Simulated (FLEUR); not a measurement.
# CuPd (R-3m) in FLEUR: further runs, part 2 of 2

FLEUR MaX-R8.1 (later development tree). The steps go on from the part before.

## Step 3: Equation of state, r2SCAN, 12.60 Å³/atom (volume scaled by 0.94)

Changes to inp.xml since step 2:

```diff
@@ -6,3 +6,3 @@
    <calculationSetup>
-      <cutoffs Kmax="4.64" Gmax="14.4" GmaxXC="14.4" numbands="0"/>
+      <cutoffs Kmax="4.78" Gmax="14.8" GmaxXC="14.8" numbands="0"/>
       <scfLoop itmax="80" minDistance="0.0001" maxIterBroyd="30" imix="Anderson" alpha="0.05" precondParam="0.0" spinf="2.0" sdNocoIR="T"/>
@@ -27,3 +27,3 @@
       <xi:include xmlns:xi="http://www.w3.org/2001/XInclude" href="sym.xml"> </xi:include>
-      <bulkLattice scale="1.0">
+      <bulkLattice scale="0.9795861087">
          <bravaisMatrix>
@@ -37,3 +37,3 @@
       <species name="Palladium (Pd)" element="Pd" atomicNumber="46">
-         <mtSphere radius="2.37" gridPoints="783" logIncrement="0.016"/>
+         <mtSphere radius="2.3" gridPoints="783" logIncrement="0.016"/>
          <atomicCutoffs lmax="9" lnonsphr="9"/>
@@ -54,3 +54,3 @@
       <species name="Copper (Cu)" element="Cu" atomicNumber="29">
-         <mtSphere radius="2.11" gridPoints="697" logIncrement="0.018"/>
+         <mtSphere radius="2.05" gridPoints="697" logIncrement="0.018"/>
          <atomicCutoffs lmax="8" lnonsphr="8"/>
```

Potentials or basis: all-electron, FLAPW.

Started as:

```bash
> inpgen -f crystal.txt -profile fastHighL
> # inp.xml edited to the form shown
> fleur_MPI
```

The log of the run:

```text
Welcome to FLEUR        (www.flapw.de)
      MaX-Release 8.1          (www.max-centre.eu)
 func_ids         498         497         498         497
 MetaGGA potential functional detected - V_tau will be computed
 Auxiliary Potential for radial basis: exchange=         117  correlation=         130
The functional 'Re-regularized SCAN exchange by Furness et al' is an exchange functional, it belongs to the 'MGGA' family and is defined in the reference(s):
[1] J. W. Furness, A. D. Kaplan, J. Ning, J. P. Perdew, and J. Sun.,  J. Phys. Chem. Lett. 11, 8208-8215 (2020)
[2] J. W. Furness, A. D. Kaplan, J. Ning, J. P. Perdew, and J. Sun.,  J. Phys. Chem. Lett. 11, 9248-9248 (2020)
The functional 'Re-regularized SCAN correlation by Furness et al' is a correlation functional, it belongs to the 'MGGA' family and is defined in the reference(s):
[1] J. W. Furness, A. D. Kaplan, J. Ning, J. P. Perdew, and J. Sun.,  J. Phys. Chem. Lett. 11, 8208-8215 (2020)
[2] J. W. Furness, A. D. Kaplan, J. Ning, J. P. Perdew, and J. Sun.,  J. Phys. Chem. Lett. 11, 9248-9248 (2020)
 Using same functional for VXC and EXC

 ========== k-point set info ==========
 Selected k-point list: default-1
 k-point list type: mesh
 11 x 11 x 11
 Number of k points: 146

 ------------Calculation Setup---------------------------
 Number of MPI-tasks      :            1
 Number of PE/node        :            1
 Number of OMP-threads    :            1
 Most efficient MPI parallelization for:
           1           2          73         146
 Additional eigenvalue parallelization possible
 Number of basis functions:          393
 Approximate size of matrices (H+S) per k-point:         0.002 GB
 --------------------------------------------------------
The functional 'Hammer, Hansen, and Norskov' is an exchange functional, it belongs to the 'GGA' family and is defined in the reference(s):
[... 6 lines left out ...]
 Reset of history
 Reset of history
 Iteration:     1   Distance:      44.96160736 me/bohr^3
The functional 'Hammer, Hansen, and Norskov' is an exchange functional, it belongs to the 'GGA' family and is defined in the reference(s):
[1] B. Hammer, L. B. Hansen, and J. K. Nørskov.,  Phys. Rev. B 59, 7413 (1999)
The functional 'Perdew, Burke & Ernzerhof' is a correlation functional, it belongs to the 'GGA' family and is defined in the reference(s):
[1] J. P. Perdew, K. Burke, and M. Ernzerhof.,  Phys. Rev. Lett. 77, 3865 (1996)
[2] J. P. Perdew, K. Burke, and M. Ernzerhof.,  Phys. Rev. Lett. 78, 1396 (1997)
 Using same functional for VXC and EXC
 Iteration:     2   Distance:      30.89832217 me/bohr^3
The functional 'Hammer, Hansen, and Norskov' is an exchange functional, it belongs to the 'GGA' family and is defined in the reference(s):
[1] B. Hammer, L. B. Hansen, and J. K. Nørskov.,  Phys. Rev. B 59, 7413 (1999)
The functional 'Perdew, Burke & Ernzerhof' is a correlation functional, it belongs to the 'GGA' family and is defined in the reference(s):
[1] J. P. Perdew, K. Burke, and M. Ernzerhof.,  Phys. Rev. Lett. 77, 3865 (1996)
[2] J. P. Perdew, K. Burke, and M. Ernzerhof.,  Phys. Rev. Lett. 78, 1396 (1997)
 Using same functional for VXC and EXC
 Iteration:     3   Distance:      28.70697198 me/bohr^3
The functional 'Hammer, Hansen, and Norskov' is an exchange functional, it belongs to the 'GGA' family and is defined in the reference(s):
[1] B. Hammer, L. B. Hansen, and J. K. Nørskov.,  Phys. Rev. B 59, 7413 (1999)
The functional 'Perdew, Burke & Ernzerhof' is a correlation functional, it belongs to the 'GGA' family and is defined in the reference(s):
[1] J. P. Perdew, K. Burke, and M. Ernzerhof.,  Phys. Rev. Lett. 77, 3865 (1996)
[2] J. P. Perdew, K. Burke, and M. Ernzerhof.,  Phys. Rev. Lett. 78, 1396 (1997)
 Using same functional for VXC and EXC
 Iteration:     4   Distance:      21.56395274 me/bohr^3
The functional 'Hammer, Hansen, and Norskov' is an exchange functional, it belongs to the 'GGA' family and is defined in the reference(s):
[1] B. Hammer, L. B. Hansen, and J. K. Nørskov.,  Phys. Rev. B 59, 7413 (1999)
The functional 'Perdew, Burke & Ernzerhof' is a correlation functional, it belongs to the 'GGA' family and is defined in the reference(s):
[1] J. P. Perdew, K. Burke, and M. Ernzerhof.,  Phys. Rev. Lett. 77, 3865 (1996)
[2] J. P. Perdew, K. Burke, and M. Ernzerhof.,  Phys. Rev. Lett. 78, 1396 (1997)
 Using same functional for VXC and EXC
 Iteration:     5   Distance:      10.19858287 me/bohr^3
The functional 'Hammer, Hansen, and Norskov' is an exchange functional, it belongs to the 'GGA' family and is defined in the reference(s):
[1] B. Hammer, L. B. Hansen, and J. K. Nørskov.,  Phys. Rev. B 59, 7413 (1999)
The functional 'Perdew, Burke & Ernzerhof' is a correlation functional, it belongs to the 'GGA' family and is defined in the reference(s):
[1] J. P. Perdew, K. Burke, and M. Ernzerhof.,  Phys. Rev. Lett. 77, 3865 (1996)
[2] J. P. Perdew, K. Burke, and M. Ernzerhof.,  Phys. Rev. Lett. 78, 1396 (1997)
 Using same functional for VXC and EXC
 Iteration:     6   Distance:      10.74978955 me/bohr^3
The functional 'Hammer, Hansen, and Norskov' is an exchange functional, it belongs to the 'GGA' family and is defined in the reference(s):
[1] B. Hammer, L. B. Hansen, and J. K. Nørskov.,  Phys. Rev. B 59, 7413 (1999)
The functional 'Perdew, Burke & Ernzerhof' is a correlation functional, it belongs to the 'GGA' family and is defined in the reference(s):
[1] J. P. Perdew, K. Burke, and M. Ernzerhof.,  Phys. Rev. Lett. 77, 3865 (1996)
[2] J. P. Perdew, K. Burke, and M. Ernzerhof.,  Phys. Rev. Lett. 78, 1396 (1997)
 Using same functional for VXC and EXC
 Iteration:     7   Distance:       2.62359010 me/bohr^3
The functional 'Hammer, Hansen, and Norskov' is an exchange functional, it belongs to the 'GGA' family and is defined in the reference(s):
[1] B. Hammer, L. B. Hansen, and J. K. Nørskov.,  Phys. Rev. B 59, 7413 (1999)
The functional 'Perdew, Burke & Ernzerhof' is a correlation functional, it belongs to the 'GGA' family and is defined in the reference(s):
[1] J. P. Perdew, K. Burke, and M. Ernzerhof.,  Phys. Rev. Lett. 77, 3865 (1996)
[2] J. P. Perdew, K. Burke, and M. Ernzerhof.,  Phys. Rev. Lett. 78, 1396 (1997)
 Using same functional for VXC and EXC
 Iteration:     8   Distance:       2.45890199 me/bohr^3
The functional 'Hammer, Hansen, and Norskov' is an exchange functional, it belongs to the 'GGA' family and is defined in the reference(s):
[1] B. Hammer, L. B. Hansen, and J. K. Nørskov.,  Phys. Rev. B 59, 7413 (1999)
The functional 'Perdew, Burke & Ernzerhof' is a correlation functional, it belongs to the 'GGA' family and is defined in the reference(s):
[1] J. P. Perdew, K. Burke, and M. Ernzerhof.,  Phys. Rev. Lett. 77, 3865 (1996)
[2] J. P. Perdew, K. Burke, and M. Ernzerhof.,  Phys. Rev. Lett. 78, 1396 (1997)
 Using same functional for VXC and EXC
 Iteration:     9   Distance:       0.37421682 me/bohr^3
[... 22 lines left out ...]
[1] B. Hammer, L. B. Hansen, and J. K. Nørskov.,  Phys. Rev. B 59, 7413 (1999)
The functional 'Perdew, Burke & Ernzerhof' is a correlation functional, it belongs to the 'GGA' family and is defined in the reference(s):
[1] J. P. Perdew, K. Burke, and M. Ernzerhof.,  Phys. Rev. Lett. 77, 3865 (1996)
[2] J. P. Perdew, K. Burke, and M. Ernzerhof.,  Phys. Rev. Lett. 78, 1396 (1997)
 Using same functional for VXC and EXC
 Iteration:    13   Distance:       0.01404215 me/bohr^3
The functional 'Hammer, Hansen, and Norskov' is an exchange functional, it belongs to the 'GGA' family and is defined in the reference(s):
[1] B. Hammer, L. B. Hansen, and J. K. Nørskov.,  Phys. Rev. B 59, 7413 (1999)
The functional 'Perdew, Burke & Ernzerhof' is a correlation functional, it belongs to the 'GGA' family and is defined in the reference(s):
[1] J. P. Perdew, K. Burke, and M. Ernzerhof.,  Phys. Rev. Lett. 77, 3865 (1996)
[2] J. P. Perdew, K. Burke, and M. Ernzerhof.,  Phys. Rev. Lett. 78, 1396 (1997)
 Using same functional for VXC and EXC
 Iteration:    14   Distance:       0.00291337 me/bohr^3
The functional 'Hammer, Hansen, and Norskov' is an exchange functional, it belongs to the 'GGA' family and is defined in the reference(s):
[1] B. Hammer, L. B. Hansen, and J. K. Nørskov.,  Phys. Rev. B 59, 7413 (1999)
The functional 'Perdew, Burke & Ernzerhof' is a correlation functional, it belongs to the 'GGA' family and is defined in the reference(s):
[1] J. P. Perdew, K. Burke, and M. Ernzerhof.,  Phys. Rev. Lett. 77, 3865 (1996)
[2] J. P. Perdew, K. Burke, and M. Ernzerhof.,  Phys. Rev. Lett. 78, 1396 (1997)
 Using same functional for VXC and EXC
 Iteration:    15   Distance:       0.00258338 me/bohr^3
The functional 'Hammer, Hansen, and Norskov' is an exchange functional, it belongs to the 'GGA' family and is defined in the reference(s):
[1] B. Hammer, L. B. Hansen, and J. K. Nørskov.,  Phys. Rev. B 59, 7413 (1999)
The functional 'Perdew, Burke & Ernzerhof' is a correlation functional, it belongs to the 'GGA' family and is defined in the reference(s):
[1] J. P. Perdew, K. Burke, and M. Ernzerhof.,  Phys. Rev. Lett. 77, 3865 (1996)
[2] J. P. Perdew, K. Burke, and M. Ernzerhof.,  Phys. Rev. Lett. 78, 1396 (1997)
 Using same functional for VXC and EXC
 Iteration:    16   Distance:       0.00024269 me/bohr^3
The functional 'Hammer, Hansen, and Norskov' is an exchange functional, it belongs to the 'GGA' family and is defined in the reference(s):
[1] B. Hammer, L. B. Hansen, and J. K. Nørskov.,  Phys. Rev. B 59, 7413 (1999)
The functional 'Perdew, Burke & Ernzerhof' is a correlation functional, it belongs to the 'GGA' family and is defined in the reference(s):
[1] J. P. Perdew, K. Burke, and M. Ernzerhof.,  Phys. Rev. Lett. 77, 3865 (1996)
[2] J. P. Perdew, K. Burke, and M. Ernzerhof.,  Phys. Rev. Lett. 78, 1396 (1997)
 Using same functional for VXC and EXC
 Iteration:    17   Distance:       0.00023435 me/bohr^3
The functional 'Hammer, Hansen, and Norskov' is an exchange functional, it belongs to the 'GGA' family and is defined in the reference(s):
[1] B. Hammer, L. B. Hansen, and J. K. Nørskov.,  Phys. Rev. B 59, 7413 (1999)
The functional 'Perdew, Burke & Ernzerhof' is a correlation functional, it belongs to the 'GGA' family and is defined in the reference(s):
[1] J. P. Perdew, K. Burke, and M. Ernzerhof.,  Phys. Rev. Lett. 77, 3865 (1996)
[2] J. P. Perdew, K. Burke, and M. Ernzerhof.,  Phys. Rev. Lett. 78, 1396 (1997)
 Using same functional for VXC and EXC
 Iteration:    18   Distance:       0.00006871 me/bohr^3

 ********************************************************************
 Run finished successfully
 Stop message:
   all done
 ********************************************************************
```

Run time: 3.3 min. Hardware: 1 thread of Arm Neoverse V2, shared host; peak memory 0.1 GiB.

Results:

```yaml
Free_energy: -182380.8117 eV
Band_gap_on_the_k_mesh: none (metal or under the smearing width)
Valence_electrons_inside_the_program's_atomic_spheres: Pd 16.44; Cu 17.51 (radii Pd 2.3, Cu 2.05 bohr)
```

Caveat: the meta-GGA is that of a development version, with a GGA for the radial functions and cores and without core tails.

## Step 4: Equation of state, r2SCAN, 12.87 Å³/atom (volume scaled by 0.96)

Changes to inp.xml since step 3:

```diff
@@ -27,3 +27,3 @@
       <xi:include xmlns:xi="http://www.w3.org/2001/XInclude" href="sym.xml"> </xi:include>
-      <bulkLattice scale="0.9795861087">
+      <bulkLattice scale="0.9864848297">
          <bravaisMatrix>
```

Started as:

```bash
> inpgen -f crystal.txt -profile fastHighL
> # inp.xml edited to the form shown
> fleur_MPI
```

Wall time 3.4 min (1 thread of Arm Neoverse V2, shared host); peak memory 0.1 GiB.

Results (log left out):

- Free energy: -182380.8432 eV
- Band gap on the k mesh: none (metal or under the smearing width)
- Valence electrons inside the program's atomic spheres: Pd 16.42; Cu 17.49 (radii Pd 2.3, Cu 2.05 bohr)

Caveat: the meta-GGA is that of a development version, with a GGA for the radial functions and cores and without core tails.

## Step 5: Equation of state, r2SCAN, 13.41 Å³/atom

Changes to inp.xml since step 4:

```diff
@@ -27,3 +27,3 @@
       <xi:include xmlns:xi="http://www.w3.org/2001/XInclude" href="sym.xml"> </xi:include>
-      <bulkLattice scale="0.9864848297">
+      <bulkLattice scale="1.0000000000">
          <bravaisMatrix>
```

Started as:

```bash
> inpgen -f crystal.txt -profile fastHighL
> # inp.xml edited to the form shown
> fleur_MPI
```

Run time: 3.5 min. Hardware: 1 thread of Arm Neoverse V2, shared host; peak memory 0.11 GiB.

The run converged. Its results:

```yaml
Free_energy: -182380.8639 eV
Band_gap_on_the_k_mesh: none (metal or under the smearing width)
Valence_electrons_inside_the_program's_atomic_spheres: Pd 16.37; Cu 17.47 (radii Pd 2.3, Cu 2.05 bohr)
```

Caveat: the meta-GGA is that of a development version, with a GGA for the radial functions and cores and without core tails.

## Step 6: Equation of state, r2SCAN, 13.94 Å³/atom (volume scaled by 1.04)

Changes to inp.xml since step 5:

```diff
@@ -27,3 +27,3 @@
       <xi:include xmlns:xi="http://www.w3.org/2001/XInclude" href="sym.xml"> </xi:include>
-      <bulkLattice scale="1.0000000000">
+      <bulkLattice scale="1.0131594038">
          <bravaisMatrix>
```

Potentials or basis: all-electron, FLAPW.

Started as:

```bash
> inpgen -f crystal.txt -profile fastHighL
> # inp.xml edited to the form shown
> fleur_MPI
```

Wall time 3.6 min (1 thread of Arm Neoverse V2, shared host); peak memory 0.11 GiB.

Results (log left out):

| Quantity | Value |
| --- | --- |
| Free energy | -182380.8390 eV |
| Band gap on the k mesh | none (metal or under the smearing width) |
| Valence electrons inside the program's atomic spheres | Pd 16.34; Cu 17.44 (radii Pd 2.3, Cu 2.05 bohr) |

Caveat: the meta-GGA is that of a development version, with a GGA for the radial functions and cores and without core tails.

## Step 7: Equation of state, r2SCAN, 14.21 Å³/atom (volume scaled by 1.06)

Changes to inp.xml since step 6:

```diff
@@ -27,3 +27,3 @@
       <xi:include xmlns:xi="http://www.w3.org/2001/XInclude" href="sym.xml"> </xi:include>
-      <bulkLattice scale="1.0131594038">
+      <bulkLattice scale="1.0196128224">
          <bravaisMatrix>
```

Started as:

```bash
> inpgen -f crystal.txt -profile fastHighL
> # inp.xml edited to the form shown
> fleur_MPI
```

Run time: 3.8 min. Hardware: 1 thread of Arm Neoverse V2, shared host; peak memory 0.11 GiB.

Results (log left out):

```
Free energy                                           : -182380.8128 eV
Band gap on the k mesh                                : none (metal or under the smearing width)
Valence electrons inside the program's atomic spheres : Pd 16.32; Cu 17.43 (radii Pd 2.3, Cu 2.05 bohr)
```

Caveat: the meta-GGA is that of a development version, with a GGA for the radial functions and cores and without core tails.

## Step 8: Equation of state, r2SCAN

Potentials or basis: all-electron, FLAPW.

No new run: the results of the series are fitted here.

Results:

* Equilibrium volume: 13.36 Å³/atom
* Bulk modulus at fixed shape and positions: 173 GPa

Energy against volume, from the lowest point:
```tsv
volume (Å³/atom)	energy (meV/atom)
12.604	26.08
12.872	10.34
13.408	0.00
13.945	12.47
14.213	25.57
```

Caveat: the meta-GGA is that of a development version, with a GGA for the radial functions and cores and without core tails; the cell was scaled at fixed shape and fractional positions, which overstates the stiffness of a crystal with free parameters, most of all of layers and chains.
